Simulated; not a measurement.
HF on the (100) surface of SiO$_{2}$, space group P3_221 (No. 154) (top face towards +c; held atoms: 1, 2, 3, 4, 5, 6, 7, 8, 9), one molecule per 26.7 Å². Starting structure (upright, lowest atom H over a bridge O-Si site; the molecule's atoms stand last):

```
CELL_PARAMETERS angstrom
4.91528 0.00000 0.00000
0.00000 5.42209 0.00000
0.00000 0.00000 26.85695
ATOMIC_POSITIONS crystal
O 0.72684 0.77977 0.29787
O 0.93109 0.22023 0.31946
Si 0.23306 0.33333 0.32833
Si 0.73306 0.00000 0.33907
O 0.43109 0.11310 0.34794
O 0.22684 0.55356 0.36952
O 0.84207 0.88690 0.39136
Si 0.03388 0.66667 0.41295
O 0.84207 0.44644 0.43453
O 0.22974 0.77287 0.45668
O 0.43399 0.21335 0.47665
Si 0.73570 0.32650 0.48634
Si 0.23641 0.99638 0.49759
O 0.93519 0.10922 0.50551
O 0.71159 0.54584 0.52818
O 0.34622 0.87853 0.54963
Si 0.44842 0.60316 0.56356
O 0.30700 0.41787 0.59736
F 0.87771 0.51052 0.67034
H 0.87771 0.51052 0.63571
```

Method: DFT PBE+D3(BJ), scalar-relativistic, plane waves, PAW. Cutoff 420 eV; k points 3×3×1 on the computed 20-atom cell (Γ-centred); Gaussian smearing, width 0.05 eV; no spin polarisation. A dipole correction removes the field between periodic images along c.

E_ads is per molecule, from the clean relaxed slab and the free relaxed molecule; negative means bound; no zero-point or thermal terms, forces under 0.04 eV/Å, and the free molecule is spin-polarised where open-shell. Heights count from the highest slab atom.

**Question.** What does it relax to?

**Answer.** E_ads = -3.71 eV; the molecule splits into F + H. Final structure after 21 steps:

```
CELL_PARAMETERS angstrom
4.91528 0.00000 0.00000
0.00000 5.42209 0.00000
0.00000 0.00000 26.85695
ATOMIC_POSITIONS crystal
O 0.72684 0.77977 0.29787
O 0.93109 0.22023 0.31946
Si 0.23306 0.33333 0.32833
Si 0.73306 0.00000 0.33907
O 0.43109 0.11310 0.34794
O 0.22684 0.55356 0.36952
O 0.84207 0.88690 0.39136
Si 0.03388 0.66667 0.41295
O 0.84207 0.44644 0.43453
O 0.23064 0.77168 0.45661
O 0.42921 0.21649 0.47454
Si 0.73032 0.32597 0.48586
Si 0.23546 0.99882 0.49639
O 0.93050 0.10575 0.50480
O 0.71593 0.53413 0.52944
O 0.35685 0.89826 0.54879
Si 0.51809 0.66056 0.57066
O 0.30903 0.45621 0.59285
F 0.72319 0.75497 0.61285
H 0.13462 0.51662 0.60467
```

Each end is the local minimum that its start leads to. The pieces were run without spin polarisation.

Wall time of the runs, where recorded: PBE+D3(BJ) cell relaxation (9 atoms), 8.6 s on 2 threads; PBE+D3(BJ) single point (3 runs, 2 to 20 atoms), 2.9 to 16 s each on 2 threads; PBE+D3(BJ) relaxation (5 runs, 2 to 20 atoms), 37 s to 6.1 min each on 1 to 2 threads. They ran on Arm Neoverse V2 or Intel Xeon Gold 6455B (Sapphire Rapids), where recorded. Launch command of the longest: `dft run input.yaml --threads 2 --pin off --max-ram 5120MiB --backend cpu --events-out ev --progress --plain --runs-dir out`. This isn't a like-for-like benchmark. Some hosts were shared with other jobs. The program was a development build.
